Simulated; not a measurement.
## HgBr: strain energy, fitted

HgBr, I4/mmm, a = 4.609 Å, c = 11.178 Å. The structure is a COD entry; whether it is the stable form wasn't checked. The program: PBEsol, PAW, 420 eV, Γ-centred 6×6×4 mesh on 8 atoms, Gaussian smearing 0.02 eV; no spin polarisation. Series: biaxial strain in the a-b plane, c and atoms relaxed; x is the strain in per cent. y is the free energy over the unstrained cell, V0 = 29.682 Å³/atom.

```tsv
x (%)	y (meV/atom)
-3.0	?
-2.0	2.45
-1.0	0.62
0.0	0.00
1.0	0.47
2.0	1.90
3.0	4.16
```

Question: Fit y = c2 x² + c3 x³ to the other rows, turn c2 into a modulus, and predict the missing energy.

Answer: Least squares on the rows shown. y = 0.5500 x² − 0.03013 x³. In eV per unit strain² c2 is 5.500; M is the biaxial modulus (E = M V0 ε²): 5.500 × 160.2 / (29.682) = 30 GPa. At x = -3.0 the fit asked for gives 5.76 meV/atom. The run gave 5.64 meV/atom, so the fit is 0.12 meV/atom too high, a small miss on the scale of the series.

Spin–orbit coupling is left out, which can shift energies with elements as heavy as these.

Run times: 14 of the runs behind this (inputs of 8 atoms) needed 20 s to 2.3 min of wall time each (median 57 s), on one thread of Arm Neoverse V1 or Intel Xeon 6975P-C (Granite Rapids). The hosts were shared, so the times are rough. The program was a development build.
